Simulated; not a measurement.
**TaRu: rigid cleavage**

The task, for TaRu: open the crystal across a (0 0 1) plane.

Program: an electronic-structure code. Level of theory: DFT PBEsol, scalar-relativistic, plane waves, PAW. These are calculated values, not measurements.

3 further runs of the same task are left out: 3 set aside as unsound or not needed. Runs told in other sessions of the task aren't counted.

**1. The system as given**

Symmetry: P4/mmm, No. 123, tetragonal system. The conventional cell has a = 3.024 Å, b = 3.024 Å, c = 3.390 Å, α = 90.00°, β = 90.00°, γ = 90.00°. Around Ta (site symmetry 4/mmm) lie 8 Ru at 2.73 Å and 4 Ta at 3.02 Å. Ru (site symmetry 4/mmm) is surrounded by 8 Ta at 2.73 Å and 4 Ru at 3.02 Å.

As a file:

```
CELL_PARAMETERS angstrom
-2.13774 2.13824 0.00000
-2.13774 -2.13824 0.00000
0.00000 0.00000 10.16992
ATOMIC_POSITIONS crystal
Ta 0.50000 0.50000 0.16667
Ta 0.50000 0.50000 0.50000
Ta 0.50000 0.50000 0.83333
Ru 0.00000 0.00000 0.00000
Ru 0.00000 0.00000 0.33333
Ru 0.00000 0.00000 0.66667
```

It goes back to an entry of the Materials Project, which need not be the stable form.

It is built from the cell relaxed beforehand with the same method (15.50 Å³/atom).

**2. The undisturbed cell**

input.yaml reads:

```yaml
crystal:
  lattice:
    - [-2.137741763, 2.1382412356, 0.0]
    - [-2.137741763, -2.1382412356, 0.0]
    - [0.0, 0.0, 10.1699230417]
  atoms:
    - { symbol: Ta, position: [0.5, 0.5, 0.1666666667] }
    - { symbol: Ta, position: [0.5, 0.5, 0.5] }
    - { symbol: Ta, position: [0.5, 0.5, 0.8333333333] }
    - { symbol: Ru, position: [1.0, 1.0, 0.0] }
    - { symbol: Ru, position: [1.0, 1.0, 0.3333333333] }
    - { symbol: Ru, position: [1.0, 1.0, 0.6666666667] }
basis:
  ecutwfc: 420
kpoints:
  mp_grid: { grid: [19, 19, 6] }
hamiltonian:
  xc: pbesol
scf:
  occupations: { method: gaussian, width: 0.15 }
output:
  forces: true
  stress: true
  eigenvalues: true
```

Started as:

```
$ dft run input.yaml --threads 2 --pin off --max-ram 5120MiB --backend cpu --events-out ev --progress --plain --runs-dir out
```

Standard output (excerpt; [...] marks lines left out):

```text
Warning: RAYON_NUM_THREADS=2 ignored (pool sized by the plan → 2); use --threads N
[...]
Pseudopotentials: kind: paw
Pseudopotential: Ta, paw, valence charge 13, recommended cutoff 420 eV (normal), Ta.paw
Pseudopotential: Ru, paw, valence charge 16, recommended cutoff 420 eV (normal), Ru.paw
Functional definition: PBEsol
[...]
Crystal: 6 atoms, lattice volume = 92.974 Å³
Basis set: ecut = 420 eV, 1785 PW (Γ), exchange–correlation on 48×48×144 points (8 copies of the dense FFT grid, shifted against one another)
Bands: 53, of which v1, the nominal top of the filled ones, is band 44 counted from 1 (43 counted from 0)
Symmetry: 24 space group operations
Space group: Cmmm (ITA 65), of the structure as read, at distance tolerance 4.5e-5 Å
k-points: 400 of 2166
[...]
SCF iter   1: F=—  HF=-46870.807646 eV  |F-HF|=—  |Δ(HF+E_count)|=         —  Δρ=9.24e-3  dr2=9.31e-2  ethr=1.77e-3  ⟨swp⟩=4.7  Hψ=70194  notcnv=0
[...]
SCF iter   6: F=-46870.793724 eV  HF=-46870.793724 eV  |F-HF|=6.49e-8  |Δ(HF+E_count)|=   4.39e-7  Δρ=8.94e-6  dr2=9.32e-8  ethr=1.15e-10  ⟨swp⟩=7.1  Hψ=90791  notcnv=0
[...]
SCF converged after 6 iterations
Free energy (F): -46870.793724 eV
[...]
E sigma→0 (E₀):  -46870.760341 eV
Entropy (-TS):   -0.066765 eV (-11.128 meV/atom)
Fermi energy:    21.733969 eV
[...]
--- Forces (eV/Å), atoms counted from 1 ---
  atom   1  Ta     0.00000000     0.00000000     0.00000000
  atom   2  Ta     0.00000000     0.00000000     0.00000000
  atom   3  Ta     0.00000000     0.00000000     0.00000000
  atom   4  Ru     0.00000000     0.00000000     0.00000000
  atom   5  Ru     0.00000000     0.00000000     0.00000000
  atom   6  Ru    -0.00000000    -0.00000000     0.00000000
[...]
--- Stress (GPa, compression-positive) ---
       -0.027600       0.000000      -0.000000
        0.000000      -0.060541       0.000000
       -0.000000       0.000000      -0.381683
  P = ⅓ Tr σ = -0.1566 GPa (-1.566 kbar)
--- Band table (eV; the first three rows and the last of 400) ---
[...]
```

Run time: 32 s. Hardware: 2 threads of Intel Xeon Platinum 8375C at 2.90GHz (Ice Lake), shared host; peak memory 1.4 GiB.

The cell is repeated 3 times, 6 atoms in all. The reference gives a free energy of -46870.7937 eV, pressure -0.16 GPa, largest force 0.000 eV/Å and gap on the mesh none (metal).

**3. The scan: rigid cleavage**

The cut lies on the cell's a–b face, a (0 0 1) plane of area 9.14 Å², between layers 1.69 Å apart (Ta below, Ru above); the cell is 10.2 Å thick. Vector c is lengthened by d along the normal with the atoms' Cartesian places fixed: one unrelaxed cut per cell.

**4. d = 1.00 Å**

input.yaml reads:

```yaml
crystal:
  lattice:
    - [-2.137741763, 2.1382412356, 0.0]
    - [-2.137741763, -2.1382412356, 0.0]
    - [0.0, 0.0, 11.1699230417]
  atoms:
    - { symbol: Ta, position: [0.5, 0.5, 0.834601046] }
    - { symbol: Ta, position: [0.5, 0.5, 0.2276184671] }
    - { symbol: Ta, position: [0.5, 0.5, 0.5311097566] }
    - { symbol: Ru, position: [1.0, 1.0, 0.6828554013] }
    - { symbol: Ru, position: [1.0, 1.0, 0.0758728224] }
    - { symbol: Ru, position: [1.0, 1.0, 0.3793641118] }
basis:
  ecutwfc: 420
kpoints:
  mp_grid: { grid: [19, 19, 6] }
hamiltonian:
  xc: pbesol
scf:
  occupations: { method: gaussian, width: 0.15 }
output:
  forces: true
  stress: true
  eigenvalues: true
```

Started as:

```
$ dft run input.yaml --threads 2 --pin off --max-ram 5120MiB --backend cpu --events-out ev --progress --plain --runs-dir out
```

Standard output (excerpt; [...] marks lines left out):

```text
Warning: RAYON_NUM_THREADS=2 ignored (pool sized by the plan → 2); use --threads N
[...]
[... 4 set-up lines as earlier in the session ...]
[...]
Crystal: 6 atoms, lattice volume = 102.116 Å³
Basis set: ecut = 420 eV, 1965 PW (Γ), exchange–correlation on 48×48×150 points (8 copies of the dense FFT grid, shifted against one another)
Bands: 53, of which v1, the nominal top of the filled ones, is band 44 counted from 1 (43 counted from 0)
Symmetry: 4 space group operations
Space group: Cmm2 (ITA 35), of the structure as read, at distance tolerance 4.7e-5 Å
k-points: 400 of 2166 (time reversal used)
[...]
SCF iter   1: F=—  HF=-46869.303223 eV  |F-HF|=—  |Δ(HF+E_count)|=         —  Δρ=2.13e-2  dr2=4.25e0  ethr=1.77e-3  ⟨swp⟩=4.5  Hψ=67350  notcnv=0
[...]
SCF iter   8: F=-46869.159508 eV  HF=-46869.159508 eV  |F-HF|=1.42e-8  |Δ(HF+E_count)|=   2.02e-8  Δρ=2.35e-6  dr2=1.68e-8  ethr=1.15e-10  ⟨swp⟩=9.2  Hψ=87590  notcnv=0
[...]
SCF converged after 8 iterations
Free energy (F): -46869.159508 eV
[...]
E sigma→0 (E₀):  -46869.128586 eV
Entropy (-TS):   -0.061843 eV (-10.307 meV/atom)
Fermi energy:    19.232860 eV
[...]
--- Forces (eV/Å), atoms counted from 1 ---
  atom   1  Ta     0.00000000     0.00000000     2.00407197
  atom   2  Ta    -0.00000000     0.00000000    -1.99063900
  atom   3  Ta    -0.00000000     0.00000000    -0.03352634
  atom   4  Ru    -0.00000000     0.00000000    -0.20750583
  atom   5  Ru     0.00000000     0.00000000     0.07703792
  atom   6  Ru     0.00000000     0.00000000     0.15054205
[...]
--- Stress (GPa, compression-positive) ---
       -8.318342       0.000000      -0.000000
        0.000000      -8.339142       0.000000
       -0.000000       0.000000     -17.915095
  P = ⅓ Tr σ = -11.5242 GPa (-115.242 kbar)
--- Band table (eV; the first three rows and the last of 400) ---
[...]
```

It took 61 s on 2 threads of Intel Xeon Platinum 8375C at 2.90GHz (Ice Lake), shared host; peak memory 1.6 GiB.

**5. d = 3.00 Å**

input.yaml reads:

```yaml
crystal:
  lattice:
    - [-2.137741763, 2.1382412356, 0.0]
    - [-2.137741763, -2.1382412356, 0.0]
    - [0.0, 0.0, 13.1699230417]
  atoms:
    - { symbol: Ta, position: [0.5, 0.5, 0.7078575498] }
    - { symbol: Ta, position: [0.5, 0.5, 0.193052059] }
    - { symbol: Ta, position: [0.5, 0.5, 0.4504548044] }
    - { symbol: Ru, position: [1.0, 1.0, 0.5791561771] }
    - { symbol: Ru, position: [1.0, 1.0, 0.0643506863] }
    - { symbol: Ru, position: [1.0, 1.0, 0.3217534317] }
basis:
  ecutwfc: 420
kpoints:
  mp_grid: { grid: [19, 19, 6] }
hamiltonian:
  xc: pbesol
scf:
  occupations: { method: gaussian, width: 0.15 }
output:
  forces: true
  stress: true
  eigenvalues: true
```

Started as:

```
$ dft run input.yaml --threads 2 --pin off --max-ram 5120MiB --backend cpu --events-out ev --progress --plain --runs-dir out
```

Standard output (excerpt; [...] marks lines left out):

```text
[...]
SCF converged after 9 iterations
Free energy (F): -46866.935536 eV
[...]
E sigma→0 (E₀):  -46866.889846 eV
Entropy (-TS):   -0.091381 eV (-15.230 meV/atom)
Fermi energy:    15.731328 eV
[...]
--- Forces (eV/Å), atoms counted from 1 ---
  atom   1  Ta     0.00000000     0.00000000    -0.10038609
  atom   2  Ta     0.00000000     0.00000000    -2.33224609
  atom   3  Ta     0.00000000     0.00000000    -0.10328474
  atom   4  Ru     0.00000000     0.00000000     0.22977925
  atom   5  Ru     0.00000000     0.00000000     1.99313656
  atom   6  Ru     0.00000000     0.00000000     0.31309758
[...]
--- Stress (GPa, compression-positive) ---
       -8.877204       0.000000       0.000000
        0.000000      -8.894741       0.000000
        0.000000       0.000000      -9.488834
  P = ⅓ Tr σ = -9.0869 GPa (-90.869 kbar)
--- Band table (eV; the first three rows and the last of 400) ---
[...]
```

Run time: 81 s. Hardware: 2 threads of Intel Xeon Platinum 8375C at 2.90GHz (Ice Lake), shared host; peak memory 1.7 GiB.

**6. At d = 0.50 Å**

input.yaml reads:

```yaml
crystal:
  lattice:
    - [-2.137741763, 2.1382412356, 0.0]
    - [-2.137741763, -2.1382412356, 0.0]
    - [0.0, 0.0, 10.6699230417]
  atoms:
    - { symbol: Ta, position: [0.5, 0.5, 0.8737110304] }
    - { symbol: Ta, position: [0.5, 0.5, 0.2382848265] }
    - { symbol: Ta, position: [0.5, 0.5, 0.5559979284] }
    - { symbol: Ru, position: [1.0, 1.0, 0.7148544794] }
    - { symbol: Ru, position: [1.0, 1.0, 0.0794282755] }
    - { symbol: Ru, position: [1.0, 1.0, 0.3971413774] }
basis:
  ecutwfc: 420
kpoints:
  mp_grid: { grid: [19, 19, 6] }
hamiltonian:
  xc: pbesol
scf:
  occupations: { method: gaussian, width: 0.15 }
output:
  forces: true
  stress: true
  eigenvalues: true
```

Started as:

```
$ dft run input.yaml --threads 2 --pin off --max-ram 5120MiB --backend cpu --events-out ev --progress --plain --runs-dir out
```

Standard output (excerpt; [...] marks lines left out):

```text
[...]
SCF converged after 7 iterations
Free energy (F): -46870.223920 eV
[...]
E sigma→0 (E₀):  -46870.193005 eV
Entropy (-TS):   -0.061831 eV (-10.305 meV/atom)
Fermi energy:    20.364658 eV
[...]
--- Forces (eV/Å), atoms counted from 1 ---
  atom   1  Ta     0.00000000     0.00000000     1.90328335
  atom   2  Ta     0.00000000     0.00000000    -1.50594234
  atom   3  Ta     0.00000000     0.00000000     0.03578835
  atom   4  Ru     0.00000000     0.00000000    -0.28775341
  atom   5  Ru     0.00000000     0.00000000    -0.18905676
  atom   6  Ru     0.00000000     0.00000000     0.04364540
[...]
--- Stress (GPa, compression-positive) ---
       -6.442792       0.000000       0.000000
        0.000000      -6.465838       0.000000
        0.000000       0.000000     -13.669122
  P = ⅓ Tr σ = -8.8593 GPa (-88.593 kbar)
--- Band table (eV; the first three rows and the last of 400) ---
[...]
```

Wall time 52 s (2 threads of Intel Xeon Platinum 8375C at 2.90GHz (Ice Lake), shared host); peak memory 1.5 GiB.

**7. d = 2.00 Å**

input.yaml reads:

```yaml
crystal:
  lattice:
    - [-2.137741763, 2.1382412356, 0.0]
    - [-2.137741763, -2.1382412356, 0.0]
    - [0.0, 0.0, 12.1699230417]
  atoms:
    - { symbol: Ta, position: [0.5, 0.5, 0.7660220548] }
    - { symbol: Ta, position: [0.5, 0.5, 0.2089151058] }
    - { symbol: Ta, position: [0.5, 0.5, 0.4874685803] }
    - { symbol: Ru, position: [1.0, 1.0, 0.6267453175] }
    - { symbol: Ru, position: [1.0, 1.0, 0.0696383686] }
    - { symbol: Ru, position: [1.0, 1.0, 0.3481918431] }
basis:
  ecutwfc: 420
kpoints:
  mp_grid: { grid: [19, 19, 6] }
hamiltonian:
  xc: pbesol
scf:
  occupations: { method: gaussian, width: 0.15 }
output:
  forces: true
  stress: true
  eigenvalues: true
```

Started as:

```
$ dft run input.yaml --threads 2 --pin off --max-ram 5120MiB --backend cpu --events-out ev --progress --plain --runs-dir out
```

Standard output (excerpt; [...] marks lines left out):

```text
Warning: RAYON_NUM_THREADS=2 ignored (pool sized by the plan → 2); use --threads N
[...]
[... 4 set-up lines as earlier in the session ...]
[...]
Crystal: 6 atoms, lattice volume = 111.258 Å³
Basis set: ecut = 420 eV, 2129 PW (Γ), exchange–correlation on 48×48×180 points (8 copies of the dense FFT grid, shifted against one another)
Bands: 53, of which v1, the nominal top of the filled ones, is band 44 counted from 1 (43 counted from 0)
[... 1 set-up line as earlier in the session ...]
Space group: Cmm2 (ITA 35), of the structure as read, at distance tolerance 4.8e-5 Å
k-points: 400 of 2166 (time reversal used)
[...]
SCF iter   1: F=—  HF=-46867.803104 eV  |F-HF|=—  |Δ(HF+E_count)|=         —  Δρ=2.58e-2  dr2=8.63e0  ethr=1.77e-3  ⟨swp⟩=4.4  Hψ=69984  notcnv=0
[...]
SCF iter   9: F=-46867.561667 eV  HF=-46867.561667 eV  |F-HF|=3.35e-8  |Δ(HF+E_count)|=   5.67e-8  Δρ=3.61e-6  dr2=4.06e-8  ethr=1.15e-10  ⟨swp⟩=11.0  Hψ=83553  notcnv=0
[...]
SCF converged after 9 iterations
Free energy (F): -46867.561667 eV
[...]
E sigma→0 (E₀):  -46867.522642 eV
Entropy (-TS):   -0.078050 eV (-13.008 meV/atom)
Fermi energy:    17.362624 eV
[...]
--- Forces (eV/Å), atoms counted from 1 ---
  atom   1  Ta    -0.00000000    -0.00000000     0.62936609
  atom   2  Ta     0.00000000    -0.00000000    -2.23358760
  atom   3  Ta     0.00000000    -0.00000000    -0.11507202
  atom   4  Ru    -0.00000000     0.00000000     0.13185184
  atom   5  Ru    -0.00000000     0.00000000     1.38224629
  atom   6  Ru    -0.00000000    -0.00000000     0.20519733
[...]
--- Stress (GPa, compression-positive) ---
       -8.958418       0.000000       0.000000
        0.000000      -8.977811       0.000000
        0.000000       0.000000     -14.120772
  P = ⅓ Tr σ = -10.6857 GPa (-106.857 kbar)
--- Band table (eV; the first three rows and the last of 400) ---
[...]
```

Wall time 69 s (2 threads of Intel Xeon Platinum 8375C at 2.90GHz (Ice Lake), shared host); peak memory 1.6 GiB.

**8. At d = 6.00 Å**

input.yaml reads:

```yaml
crystal:
  lattice:
    - [-2.137741763, 2.1382412356, 0.0]
    - [-2.137741763, -2.1382412356, 0.0]
    - [0.0, 0.0, 16.1699230417]
  atoms:
    - { symbol: Ta, position: [0.5, 0.5, 0.5765289934] }
    - { symbol: Ta, position: [0.5, 0.5, 0.15723518] }
    - { symbol: Ta, position: [0.5, 0.5, 0.3668820867] }
    - { symbol: Ru, position: [1.0, 1.0, 0.4717055401] }
    - { symbol: Ru, position: [1.0, 1.0, 0.0524117267] }
    - { symbol: Ru, position: [1.0, 1.0, 0.2620586334] }
basis:
  ecutwfc: 420
kpoints:
  mp_grid: { grid: [19, 19, 6] }
hamiltonian:
  xc: pbesol
scf:
  occupations: { method: gaussian, width: 0.15 }
output:
  forces: true
  stress: true
  eigenvalues: true
```

Started as:

```
$ dft run input.yaml --threads 2 --pin off --max-ram 5120MiB --backend cpu --events-out ev --progress --plain --runs-dir out
```

Standard output (excerpt; [...] marks lines left out):

```text
[...]
SCF converged after 9 iterations
Free energy (F): -46866.705384 eV
[...]
E sigma→0 (E₀):  -46866.655148 eV
Entropy (-TS):   -0.100473 eV (-16.745 meV/atom)
Fermi energy:    11.978976 eV
[...]
--- Forces (eV/Å), atoms counted from 1 ---
  atom   1  Ta     0.00000000    -0.00000000    -0.43889631
  atom   2  Ta     0.00000000    -0.00000000    -2.32277656
  atom   3  Ta     0.00000000    -0.00000000    -0.07718263
  atom   4  Ru    -0.00000000     0.00000000     0.24532469
  atom   5  Ru    -0.00000000     0.00000000     2.20708426
  atom   6  Ru    -0.00000000     0.00000000     0.38641435
[...]
--- Stress (GPa, compression-positive) ---
       -7.564322       0.000000       0.000000
        0.000000      -7.578158       0.000000
        0.000000       0.000000      -5.534449
  P = ⅓ Tr σ = -6.8923 GPa (-68.923 kbar)
--- Band table (eV; the first three rows and the last of 400) ---
[...]
```

It took 84 s on 2 threads of Intel Xeon Platinum 8375C at 2.90GHz (Ice Lake), shared host; peak memory 2 GiB.

**9. Point d = -0.30 Å**

input.yaml reads:

```yaml
crystal:
  lattice:
    - [-2.137741763, 2.1382412356, 0.0]
    - [-2.137741763, -2.1382412356, 0.0]
    - [0.0, 0.0, 9.8699230417]
  atoms:
    - { symbol: Ta, position: [0.5, 0.5, 0.9445290926] }
    - { symbol: Ta, position: [0.5, 0.5, 0.2575988434] }
    - { symbol: Ta, position: [0.5, 0.5, 0.601063968] }
    - { symbol: Ru, position: [1.0, 1.0, 0.7727965303] }
    - { symbol: Ru, position: [1.0, 1.0, 0.0858662811] }
    - { symbol: Ru, position: [1.0, 1.0, 0.4293314057] }
basis:
  ecutwfc: 420
kpoints:
  mp_grid: { grid: [19, 19, 6] }
hamiltonian:
  xc: pbesol
scf:
  occupations: { method: gaussian, width: 0.15 }
output:
  forces: true
  stress: true
  eigenvalues: true
```

Started as:

```
$ dft run input.yaml --threads 2 --pin off --max-ram 5120MiB --backend cpu --events-out ev --progress --plain --runs-dir out
```

Standard output (excerpt; [...] marks lines left out):

```text
Warning: RAYON_NUM_THREADS=2 ignored (pool sized by the plan → 2); use --threads N
[...]
[... 4 set-up lines as earlier in the session ...]
[...]
Crystal: 6 atoms, lattice volume = 90.231 Å³
Basis set: ecut = 420 eV, 1729 PW (Γ), exchange–correlation on 48×48×144 points (8 copies of the dense FFT grid, shifted against one another)
Bands: 53, of which v1, the nominal top of the filled ones, is band 44 counted from 1 (43 counted from 0)
[... 1 set-up line as earlier in the session ...]
Space group: Cmm2 (ITA 35), of the structure as read, at distance tolerance 4.5e-5 Å
k-points: 400 of 2166 (time reversal used)
[...]
SCF iter   1: F=—  HF=-46870.524139 eV  |F-HF|=—  |Δ(HF+E_count)|=         —  Δρ=1.68e-2  dr2=1.34e0  ethr=1.77e-3  ⟨swp⟩=4.8  Hψ=68632  notcnv=0
[...]
SCF iter   8: F=-46870.456705 eV  HF=-46870.456705 eV  |F-HF|=1.69e-8  |Δ(HF+E_count)|=   2.08e-8  Δρ=2.54e-6  dr2=1.89e-8  ethr=1.15e-10  ⟨swp⟩=9.0  Hψ=75858  notcnv=0
[...]
SCF converged after 8 iterations
Free energy (F): -46870.456705 eV
[...]
E sigma→0 (E₀):  -46870.423695 eV
Entropy (-TS):   -0.066020 eV (-11.003 meV/atom)
Fermi energy:    22.569592 eV
[...]
--- Forces (eV/Å), atoms counted from 1 ---
  atom   1  Ta     0.00000000     0.00000000    -2.50277199
  atom   2  Ta     0.00000000     0.00000000     1.15860690
  atom   3  Ta     0.00000000     0.00000000    -0.12017281
  atom   4  Ru     0.00000000     0.00000000     0.02425550
  atom   5  Ru     0.00000000     0.00000000     1.18663716
  atom   6  Ru     0.00000000     0.00000000     0.25344081
[...]
--- Stress (GPa, compression-positive) ---
        8.824182       0.000000       0.000000
        0.000000       8.780568       0.000000
        0.000000       0.000000      12.271491
  P = ⅓ Tr σ = 9.9587 GPa (99.587 kbar)
--- Band table (eV; the first three rows and the last of 400) ---
[...]
```

It took 51 s on 2 threads of Intel Xeon Platinum 8375C at 2.90GHz (Ice Lake), shared host; peak memory 1.4 GiB.

**10. d = 0.25 Å**

input.yaml reads:

```yaml
crystal:
  lattice:
    - [-2.137741763, 2.1382412356, 0.0]
    - [-2.137741763, -2.1382412356, 0.0]
    - [0.0, 0.0, 10.4199230417]
  atoms:
    - { symbol: Ta, position: [0.5, 0.5, 0.894673542] }
    - { symbol: Ta, position: [0.5, 0.5, 0.2440018751] }
    - { symbol: Ta, position: [0.5, 0.5, 0.5693377085] }
    - { symbol: Ru, position: [1.0, 1.0, 0.7320056253] }
    - { symbol: Ru, position: [1.0, 1.0, 0.0813339584] }
    - { symbol: Ru, position: [1.0, 1.0, 0.4066697918] }
basis:
  ecutwfc: 420
kpoints:
  mp_grid: { grid: [19, 19, 6] }
hamiltonian:
  xc: pbesol
scf:
  occupations: { method: gaussian, width: 0.15 }
output:
  forces: true
  stress: true
  eigenvalues: true
```

Started as:

```
$ dft run input.yaml --threads 2 --pin off --max-ram 5120MiB --backend cpu --events-out ev --progress --plain --runs-dir out
```

Standard output (excerpt; [...] marks lines left out):

```text
Warning: RAYON_NUM_THREADS=2 ignored (pool sized by the plan → 2); use --threads N
[...]
[... 4 set-up lines as earlier in the session ...]
[...]
Crystal: 6 atoms, lattice volume = 95.259 Å³
Basis set: ecut = 420 eV, 1851 PW (Γ), exchange–correlation on 48×48×144 points (8 copies of the dense FFT grid, shifted against one another)
Bands: 53, of which v1, the nominal top of the filled ones, is band 44 counted from 1 (43 counted from 0)
[... 1 set-up line as earlier in the session ...]
Space group: Cmm2 (ITA 35), of the structure as read, at distance tolerance 4.6e-5 Å
k-points: 400 of 2166 (time reversal used)
[...]
SCF iter   1: F=—  HF=-46870.667839 eV  |F-HF|=—  |Δ(HF+E_count)|=         —  Δρ=1.32e-2  dr2=1.07e0  ethr=1.77e-3  ⟨swp⟩=4.6  Hψ=66581  notcnv=0
[...]
SCF iter   7: F=-46870.625370 eV  HF=-46870.625370 eV  |F-HF|=1.26e-8  |Δ(HF+E_count)|=   1.24e-7  Δρ=5.27e-6  dr2=2.64e-8  ethr=1.15e-10  ⟨swp⟩=9.1  Hψ=88276  notcnv=0
[...]
SCF converged after 7 iterations
Free energy (F): -46870.625370 eV
[...]
E sigma→0 (E₀):  -46870.591908 eV
Entropy (-TS):   -0.066924 eV (-11.154 meV/atom)
Fermi energy:    21.021763 eV
[...]
--- Forces (eV/Å), atoms counted from 1 ---
  atom   1  Ta     0.00000000     0.00000000     1.24459525
  atom   2  Ta     0.00000000    -0.00000000    -0.89583669
  atom   3  Ta     0.00000000     0.00000000     0.04711986
  atom   4  Ru     0.00000000    -0.00000000    -0.19788998
  atom   5  Ru     0.00000000    -0.00000000    -0.17823573
  atom   6  Ru     0.00000000    -0.00000000    -0.01976007
[...]
--- Stress (GPa, compression-positive) ---
       -4.101444       0.000000      -0.000000
        0.000000      -4.127808      -0.000000
       -0.000000      -0.000000      -8.352141
  P = ⅓ Tr σ = -5.5271 GPa (-55.271 kbar)
--- Band table (eV; the first three rows and the last of 400) ---
[...]
```

Run time: 50 s. Hardware: 2 threads of Intel Xeon Platinum 8375C at 2.90GHz (Ice Lake), shared host; peak memory 1.5 GiB.

**11. The scan collected**

Collected from the runs (energy zero: the undisturbed cell):

```tsv
d (Å)	energy (J/m²)	traction (GPa)
-0.30	0.59	-45.7
0.00	0.00	0.4
0.25	0.30	21.6
0.50	1.00	33.3
1.00	2.86	37.6
2.00	5.66	17.8
3.00	6.76	5.9
6.00	7.16	0.0
```

**12. Results**

```
                quantity                   value
    energy at d = 6.00 Å               7.16 J/m²
largest traction sampled  37.6 GPa at d = 1.00 Å
```

**Reading.** The energy levels off at 7.16 J/m², the work to make two unrelaxed faces. The traction peaks at 37.6 GPa near 1.00 Å, an estimate of the ideal strength of rigid blocks on this coarse sampling. Spin-orbit coupling is left out for Ta.
